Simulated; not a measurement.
The system is TiO2.

```
Ti O
1.0
     4.81270    0.00000    0.00000
     0.00000    4.87188    0.00000
    -0.86289    0.00000    4.96659
Ti O
4 8
Direct
  0.27744 0.05281 0.21315
  0.72256 0.55281 0.28685
  0.72256 0.94719 0.78685
  0.27744 0.44719 0.71315
  0.06384 0.17697 0.85156
  0.93616 0.67697 0.64844
  0.93616 0.82303 0.14844
  0.06384 0.32303 0.35156
  0.44536 0.75763 0.46677
  0.55464 0.25763 0.03323
  0.55464 0.24237 0.53323
  0.44536 0.74237 0.96677
```

The cell comes from a database or a generator and needn't be the stable form of this composition.

| Property | Result |
| --- | --- |
| Program | unnamed code |
| Task | relaxation of cell and atoms |
| Functional | revPBE |
| Potentials or basis | built-in PAW |
| Cutoff | 420 eV (not typed: the program's choice for these potentials) |
| k mesh | 6 × 6 × 6 |
| Occupations | fermi-dirac, width 0.05 eV |
| Spin | no spin polarisation |

At the start: volume 9.70 Å³/atom.

**Question.** How do energy, volume and symmetry change on relaxing?

**Answer.** It ends after 29 steps and the volume is 11.87 Å³/atom (+22.3 %); space group I4_1/amd (No. 141, to 0.05 Å).

Step by step:
```csv
step,energy change (eV),largest force (eV/Å),volume (Å³)
1,0.0000,0.1244,116.45
2,-0.0799,0.1437,119.33
3,-0.0887,0.1321,120.63
4,-0.1018,0.1683,120.83
5,-0.1117,0.0881,121.96
6,-0.1190,0.0938,123.59
7,-0.1365,0.1492,125.99
8,-0.1226,0.5725,130.93
9,-0.2719,0.1181,131.26
10,-0.2768,0.0175,132.01
11,-0.2772,0.0135,131.99
12,-0.2766,0.0047,132.20
13,-0.2767,0.0002,132.18
14,-0.5073,0.0046,132.18
15,-0.6219,0.1020,136.34
16,-0.7403,0.2346,141.91
17,-0.7034,0.4591,146.92
18,-0.9073,0.1357,141.58
19,-0.9165,0.0915,141.86
20,-0.9285,0.0450,141.63
21,-0.9312,0.0043,141.59
22,-0.9313,0.0031,141.57
23,-1.1343,0.0083,141.57
24,-1.1658,0.0074,142.35
25,-1.1667,0.0321,142.32
26,-1.1671,0.0014,142.43
27,-1.1729,0.0014,142.43
28,-1.1731,0.0011,142.43
29,-1.1731,0.0011,142.43
```

Final structure:
```
Ti O
1.0
     5.32528    0.00000   -0.88077
     0.00000    5.39767    0.00000
    -1.86372    0.00000    5.26319
Ti O
4 8
Direct
  0.25000 0.12495 0.25000
  0.75000 0.62495 0.25000
  0.75000 0.87505 0.75000
  0.25000 0.37505 0.75000
  0.04407 0.12509 0.83822
  0.95593 0.62509 0.66178
  0.95593 0.87491 0.16178
  0.04407 0.37491 0.33822
  0.54406 0.87490 0.33823
  0.45594 0.37490 0.16177
  0.45594 0.12510 0.66177
  0.54406 0.62510 0.83823
```

Caveat: the volume moved by over 15 %; the plane-wave basis is chosen anew once the cell has moved, so the energies of steps on either side of that aren't comparable; the pressure holds a Pulay correction of +0.6 GPa for the finite cutoff; the PAW data sets come from PBE, with cores solved anew for the run's functional, which leaves a small shift of forces and pressure.

Time and hardware: a run of the revPBE cell relaxation behind this (12 atoms in its input) took 6.9 min (wall time) on 4 threads of Arm Neoverse V1, with a peak memory of 0.87 GiB. Launch command: `dft run input.yaml --threads 4 --pin off --max-ram 11264MiB --backend cpu --events-out ev --progress --plain --runs-dir out`. The host was shared, so the time is rough. The program was a development build.
